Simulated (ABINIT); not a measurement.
NbB2:

```
CELL_PARAMETERS angstrom
3.08600 0.00000 0.00000
-1.54300 2.67255 0.00000
0.00000 0.00000 3.30600
ATOMIC_POSITIONS crystal
Nb 0.00000 0.00000 0.00000
B 0.66667 0.33333 0.50000
B 0.33333 0.66667 0.50000
```

Program: ABINIT 10.8.3 (patched build). Alike in all runs: task single point; no spin polarisation; cell as given; smearing fermi-dirac 0.05 eV. Hardware: 1 thread of Arm Neoverse V1 (shared host).

Order these runs on this cell by their wall time, lowest first.
A. level PBEsol; potentials or basis JTH PAW PBE v2.0; k mesh 6 × 6 × 5; cutoff (eV) 435; fine-grid cutoff 870.764 eV; mesh quality coarse
B. level LDA; potentials or basis JTH PAW LDA v2.0; k mesh 4 × 4 × 3; cutoff (eV) 408; fine-grid cutoff 816.342 eV; mesh quality coarse
C. level r2SCAN; potentials or basis JTH PAW PBE v2.0; k mesh 8 × 8 × 6; cutoff (eV) 517; fine-grid cutoff 1034.03 eV; mesh quality not flagged

B (3.2 s), A (13 s), C (47 s).

Caveats: some runs use coarse meshes; the atomic spheres overlap.

Runs at the PBE level aren't shown here.
